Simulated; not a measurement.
## HgF₂: settings compared

The command:

```bash
dft run input.yaml --threads 1 --pin off --max-ram 2560MiB --backend cpu --events-out ev --progress --plain --runs-dir out
```

Input:

```yaml
crystal:
  lattice:
    - [0.0, 2.757896, 2.757896]
    - [2.757896, 0.0, 2.757896]
    - [2.757896, 2.757896, 0.0]
  atoms:
    - { symbol: Hg, position: [0.0, 0.0, 0.0] }
    - { symbol: F, position: [0.25, 0.25, 0.25] }
    - { symbol: F, position: [0.75, 0.75, 0.75] }
  symmetry: { tolerance: 0.0003 }
kpoints:
  mp_grid: { grid: [6, 6, 6], shift: [0, 0, 0] }
magnetization:
  spin_polarized: false
scf:
  occupations: { method: fermi_dirac }
hamiltonian:
  pseudopotentials: { kind: paw }
  xc: pbe
basis:
  ecutwfc: 420
output:
  forces: true
  stress: true
  eigenvalues: true
```

Origin of the cell: a database entry, scaled a little.

The smearing width isn't typed, so it takes its default of 0.1 eV.

Output of this run (shortened):

```
Pseudopotentials: kind: paw
Pseudopotential: Hg, paw, valence charge 20, recommended cutoff 420 eV (normal), Hg.paw
Pseudopotential: F, paw, valence charge 7, recommended cutoff 420 eV (normal), F.paw
Functional definition: PBE
  exchange = pbe_x(kappa = kappa, mu = beta*pi^2/3)
  correlation = pbe_c(beta = beta)
Crystal: 3 atoms, lattice volume = 41.953 Å³
Basis set: ecut = 420 eV, 869 PW (Γ), exchange–correlation on 54×54×54 points (8 copies of the dense FFT grid, shifted against one another)
Bands: 21, of which v1, the nominal top of the filled ones, is band 17 counted from 1 (16 counted from 0)
Symmetry: 48 space group operations
Space group: Fm-3m (ITA 225), of the structure as read, at distance tolerance 1.0e-3 Å
k-points: 16 of 216
[… 4 lines left out …]
Initial density: superposition of atomic densities (neutral atoms: chi_scale 0, normalization atom), corrected by the library's trained network
Functional: x = pbe(κ = 0.804, μ = 0.219515), c = pbe(β = 0.066725)
SCF iter   1: F=—  HF=-15428.749448 eV  Δρ=8.51e-4  dr2=1.15e-4
SCF iter   2: F=—  HF=-15428.751218 eV  Δρ=6.62e-4  dr2=9.69e-5
SCF iter   3: F=—  HF=-15428.751092 eV  Δρ=2.49e-4  dr2=3.88e-6
SCF iter   4: F=—  HF=-15428.751175 eV  Δρ=6.54e-5  dr2=7.85e-7
SCF iter   5: F=-15428.751178 eV  HF=-15428.751178 eV  Δρ=1.44e-5  dr2=6.57e-8
SCF iter   6: F=-15428.751178 eV  HF=-15428.751178 eV  Δρ=4.48e-6  dr2=7.20e-9
SCF 1 converged in 6 iterations: F = -15428.751178 eV  dr2 = 7.20e-9
SCF converged after 6 iterations
Free energy (F): -15428.751178 eV
Harris-Foulkes:  -15428.751178 eV  (|F-HF|=6.12e-9)
Internal energy: -15428.750396 eV  (E = F + TS)
E sigma→0 (E₀):  -15428.750787 eV
Entropy (-TS):   -0.000782 eV (-0.261 meV/atom)
Fermi energy:    7.891761 eV
--- Per-component energies (eV) ---
  E_band       = -478.036615
  E_kinetic    = 1013.923386
  E_local      = -3795.323260  (includes V_loc(G=0)·N_el)
  E_nonlocal   = 224.732041
  E_hartree    = 1556.966894
  E_xc         = -377.255457
  E_vxc        = -463.236201  (∫ρ·V_xc dr)
  E_paw        = -10345.839971  (= ΣΔE_a)
  E_vpaw       = -572.070579  (= ΣTr[D̂ρ^β])
  E_aug_tail   = 0.005068  (compensation charges beyond the density's cutoff)
  E_ewald      = -3705.959097
  E_smearing   = -0.000782  (= −TS)
  Σ components = -15428.751178   (vs F -15428.751178, Δ=0.00e0)
--- Forces (eV/Å), atoms counted from 1 ---
  atom   1  Hg    -0.000000     0.000000     0.000000
  atom   2  F      0.000000     0.000000    -0.000000
  atom   3  F     -0.000000    -0.000000     0.000000
  max |Σ_I F_I| component: 1.16e-17 eV/Å
--- Stress (GPa, compression-positive) ---
        7.052863       0.000000       0.000000
        0.000000       7.052863       0.000000
       -0.000000       0.000000       7.052863
  P = ⅓ Tr σ = 7.0529 GPa (70.529 kbar)
```

The same input was run again with these changes:

1. `basis.ecutwfc` 420 → "33.1 Ry"
2. `kpoints.mp_grid.grid` [6, 6, 6] → [3, 3, 3]; `hamiltonian.xc` pbe → revpbe
3. `kpoints.mp_grid.grid` [6, 6, 6] → [9, 9, 9]
4. `scf.initial_density.chi_scale` default → 0.0

```tsv
run	end	SCF iterations	P (GPa)	max force component (eV/Å)	moment (μB)	ΔE(σ→0) (meV/atom)
base	converged	6	7.05	0.000	–	0
1	converged	6	7.05	0.000	–	-3.05
2	converged	6	10.44	0.000	–	–
3	converged	6	7.05	0.000	–	-0.15
4	converged	8	7.05	0.000	–	0.00
```

Energies are compared only where functional, datasets, charge and starting cell are the same.

Not properties of the system: run 2 (too coarse or loose: `kpoints.mp_grid.grid` = [3, 3, 3]).

Caveats of the base run: no spin-orbit coupling, though heavy elements are present.

Run 2: forces of this functional can be a tenth off on datasets made under PBE.

The base run took 0.71 s on 1 thread of Intel(R) Xeon(R) 6975P-C (Granite Rapids) (shared host), peak memory 0.34 GiB, from the program's own first density.
